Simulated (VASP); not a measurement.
# K2Te (Fm-3m) in VASP: further runs, part 2 of 2

VASP 6.6.1. The steps go on from the part before.

## 3. Single point, r2SCAN (functional r2SCAN, strained and moved within the space group)

POSCAR

```
K2Te
1.0
    0.0000000000      4.1711338400      4.1711338400
    4.1711338400      0.0000000000      4.1711338400
    4.1711338400      4.1711338400      0.0000000000
K Te
2 1
Direct
    0.2500000000      0.2500000000      0.2500000000
    0.7500000000      0.7500000000      0.7500000000
    0.0000000000      0.0000000000      0.0000000000
```

INCAR.step1

```
PREC = Accurate
ENCUT = 520
ISMEAR = 0
SIGMA = 0.02
LREAL = False
LASPH = True
NELM = 100
NBANDS = 19
GGA = PE
ALGO = Normal
EDIFF = 1E-4
LWAVE = True
LCHARG = False
```

INCAR.step2

```
PREC = Accurate
ENCUT = 520
EDIFF = 1E-6
ISMEAR = 0
SIGMA = 0.02
LREAL = False
LASPH = True
NELM = 100
ALGO = Normal
ISIF = 2
LWAVE = False
LCHARG = False
METAGGA = R2SCAN
LMIXTAU = True
NBANDS = 19
ISTART = 1
```

KPOINTS

```
Automatic mesh
0
Gamma
  6 6 6
```

Potentials or basis: VASP PAW PBE potentials, release 64 (K_sv, Te).

The run is started by

```console
cat potpaw_PBE.64/K_sv/POTCAR potpaw_PBE.64/Te/POTCAR > POTCAR
cp INCAR.step1 INCAR
mpirun -np 1 vasp_std > vasp.out
cp INCAR.step2 INCAR
mpirun -np 1 vasp_std > vasp.out
```

OUTCAR:

```text
PREC = Accurate
   ENCUT = 520
   EDIFF = 1E-6
   ISMEAR = 0
   LREAL = False
   LASPH = True
   NELM = 100
   ISIF = 2
   METAGGA = R2SCAN
   ISTART = 1

 ion  position               nearest neighbor table
   1  0.250  0.250  0.250-   3 3.61   3 3.61   3 3.61   3 3.61
   2  0.750  0.750  0.750-   3 3.61   3 3.61   3 3.61   3 3.61
   3  0.000  0.000  0.000-   1 3.61   2 3.61   2 3.61   2 3.61   2 3.61   1 3.61   1 3.61   1 3.61

[... 538 lines left out ...]

  FORCE on cell =-STRESS in cart. coord.  units (eV):
  Direction    XX          YY          ZZ          XY          YZ          ZX
  --------------------------------------------------------------------------------------
  -------------------------------------------------------------------------------------
  Total       -0.6542123     -0.6542123     -0.6542123      0.0000000     -0.0000000      0.0000000
  in kB       -7.2216577     -7.2216577     -7.2216577      0.0000000     -0.0000000      0.0000000
  external PRESSURE =      -7.2216577 kB  Pullay stress =       0.0000000 kB

 VOLUME and BASIS-vectors are now :
 -----------------------------------------------------------------------------
  energy-cutoff  :      520.00
  volume of cell :      145.14
      direct lattice vectors                 reciprocal lattice vectors
     0.000000000  4.171133840  4.171133840    -0.119871483  0.119871483  0.119871483
     4.171133840  0.000000000  4.171133840     0.119871483 -0.119871483  0.119871483
     4.171133840  4.171133840  0.000000000     0.119871483  0.119871483 -0.119871483

 POSITION                                       TOTAL-FORCE (eV/Angst)
 -----------------------------------------------------------------------------------
      2.08557      2.08557      2.08557         0.000000      0.000000      0.000000
      6.25670      6.25670      6.25670         0.000000     -0.000000     -0.000000
      0.00000      0.00000      0.00000        -0.000000      0.000000     -0.000000
 -----------------------------------------------------------------------------------
    total drift:                               -0.000000     -0.000000      0.000000

  FREE ENERGIE OF THE ION-ELECTRON SYSTEM (eV)
  ---------------------------------------------------
  free  energy   TOTEN  =       -41.0989763830 eV

  energy  without entropy=      -41.0989763830  energy(sigma->0) =      -41.09897638
```

OUTCAR.step1:

```text
PREC = Accurate
   ENCUT = 520
   ISMEAR = 0
   LREAL = False
   LASPH = True
[... 567 lines left out ...]
      2.08557      2.08557      2.08557        -0.000000     -0.000000      0.000000
      6.25670      6.25670      6.25670         0.000000      0.000000     -0.000000
      0.00000      0.00000      0.00000         0.000000     -0.000000     -0.000000
 -----------------------------------------------------------------------------------
    total drift:                               -0.000000     -0.000000      0.000000

  FREE ENERGIE OF THE ION-ELECTRON SYSTEM (eV)
  ---------------------------------------------------
  free  energy   TOTEN  =        -8.3279520329 eV

  energy  without entropy=       -8.3279520329  energy(sigma->0) =       -8.32795203
```

OSZICAR.step1:

```text
N       E                     dE             d eps       ncg     rms          rms(c)
DAV:   1     0.145644205726E+03    0.14564E+03   -0.10122E+04   608   0.103E+03
DAV:   2     0.258559719860E+01   -0.14306E+03   -0.13875E+03   656   0.279E+02
DAV:   3    -0.862896061187E+01   -0.11215E+02   -0.11177E+02  1068   0.614E+01
DAV:   4    -0.897046360416E+01   -0.34150E+00   -0.34130E+00   872   0.999E+00
DAV:   5    -0.899124884123E+01   -0.20785E-01   -0.20785E-01   913   0.155E+00    0.416E+00
DAV:   6    -0.839484464463E+01    0.59640E+00   -0.11928E+00   656   0.273E+00    0.325E+00
DAV:   7    -0.830136085471E+01    0.93484E-01   -0.74662E-01   728   0.216E+00    0.181E+00
DAV:   8    -0.832492020259E+01   -0.23559E-01   -0.10480E-01   744   0.124E+00    0.367E-01
DAV:   9    -0.832370835485E+01    0.12118E-02   -0.20640E-02   805   0.393E-01    0.193E-01
DAV:  10    -0.832685623456E+01   -0.31479E-02   -0.47894E-03   677   0.215E-01    0.721E-02
DAV:  11    -0.832779266094E+01   -0.93643E-03   -0.30036E-03   543   0.168E-01    0.233E-02
DAV:  12    -0.832789585233E+01   -0.10319E-03   -0.22946E-04   636   0.501E-02    0.218E-02
DAV:  13    -0.832795203287E+01   -0.56181E-04   -0.17394E-04   531   0.365E-02
   1 F= -.83279520E+01 E0= -.83279520E+01  d E =-.204809E-29
```

It took 2.9 min on 1 thread of Intel Xeon Platinum 8488C (Sapphire Rapids), shared host; peak memory 0.36 GiB.

Results:

```
Free energy            : -41.0990 eV
Pressure               : -0.7 GPa
Band gap on the k mesh : 2.46 eV, indirect (least direct gap 2.49 eV)
```

Levels at points of the mesh, in eV from the valence-band top:
| k point | band 10 | band 11 | band 12 | band 13 | band 14 | band 15 |
| --- | --- | --- | --- | --- | --- | --- |
| (0.00, 0.00, 0.00) | -0.04 | -0.04 | -0.04 | 2.46 | 5.41 | 5.41 |
| (0.50, 0.00, 0.00) | -0.66 | 0.00 | 0.00 | 4.32 | 4.79 | 5.31 |
| (0.50, 0.50, 0.00) | -0.69 | -0.04 | -0.04 | 3.33 | 4.76 | 6.54 |

Caveat: the PAW data sets were made with another functional, which shifts forces and pressure a little; spin-orbit coupling is left out, which moves the levels of the heavy elements. A k mesh can miss the band edges.

## 4. Single point, PBEsol (strained and moved within the space group)

INCAR

```
SYSTEM = K2Te
ALGO     = Fast           ! electronic algorithm
EDIFF    = 1E-7           ! SCF threshold, eV
ENCUT    = 520            ! plane-wave cutoff, eV
GGA      = PS             ! functional
ISIF     = 2              ! what is computed and relaxed
ISMEAR   = 0              ! smearing method
LASPH    = .True.         ! aspherical terms in the spheres
LCHARG   = .False.        ! write CHGCAR
LREAL    = .False.        ! projectors in reciprocal space
LWAVE    = .False.        ! write WAVECAR
NBANDS   = 19             ! bands
NELM     = 60             ! most SCF steps
PREC     = Accurate       ! precision mode
SIGMA    = 0.02           ! smearing width, eV
```

KPOINTS

```
k-points
0
Gamma
  6 6 6
  0 0 0
```

POSCAR

```
K2Te
1.0
    0.0000000000      4.2172741600      4.2172741600
    4.2172741600      0.0000000000      4.2172741600
    4.2172741600      4.2172741600      0.0000000000
K Te
2 1
Direct
    0.2500000000      0.2500000000      0.2500000000
    0.7500000000      0.7500000000      0.7500000000
    0.0000000000      0.0000000000      0.0000000000
```

The run is started by

```console
cat potpaw_PBE.64/K_sv/POTCAR potpaw_PBE.64/Te/POTCAR > POTCAR
mpirun -np 1 vasp_std > vasp.out
```

Wall time 81 s (1 thread of Intel Xeon Platinum 8488C (Sapphire Rapids), shared host); peak memory 0.33 GiB.

The run converged. Its results:

* Free energy: -8.7105 eV
* Pressure: -1.3 GPa
* Band gap on the k mesh: 1.90 eV, indirect (least direct gap 1.92 eV)

Levels at points of the mesh, in eV from the valence-band top:
```csv
k point,band 9,band 10,band 11,band 12,band 13,band 14,band 15,band 16
"(0.00, 0.00, 0.00)",-8.50,-0.03,-0.03,-0.03,1.90,4.90,4.90,6.08
"(0.50, 0.00, 0.00)",-8.41,-0.67,0.00,0.00,3.60,4.39,4.82,4.82
"(0.50, 0.50, 0.00)",-8.39,-0.71,-0.04,-0.04,3.04,4.09,5.84,5.88
```

Caveat: the PAW data sets were made with another functional, which shifts forces and pressure a little; spin-orbit coupling is left out, which moves the levels of the heavy elements. A k mesh can miss the band edges.

## 5. The runs side by side

```tsv
level	cell	k mesh	smearing	gap on the mesh (eV)	pressure (GPa)
PBEsol	as given	4 × 4 × 4	gaussian 0.1 eV	2.11	-0.3
r2SCAN	functional r2SCAN, strained and moved within the space group	6 × 6 × 6	gaussian 0.02 eV	2.46	-0.7
PBEsol	strained and moved within the space group	6 × 6 × 6	gaussian 0.02 eV	1.90	-1.3
```

Alike in all rows: task single point; potentials or basis VASP PAW PBE potentials, release 64 (K_sv, Te); no spin polarisation; cutoff (eV) 520.

Caveats: the PAW data sets were made with another functional, which shifts forces and pressure a little; spin-orbit coupling is left out, which moves the levels of the heavy elements.

Total energies depend on the potentials used, so only differences within one code and one set of settings carry meaning.
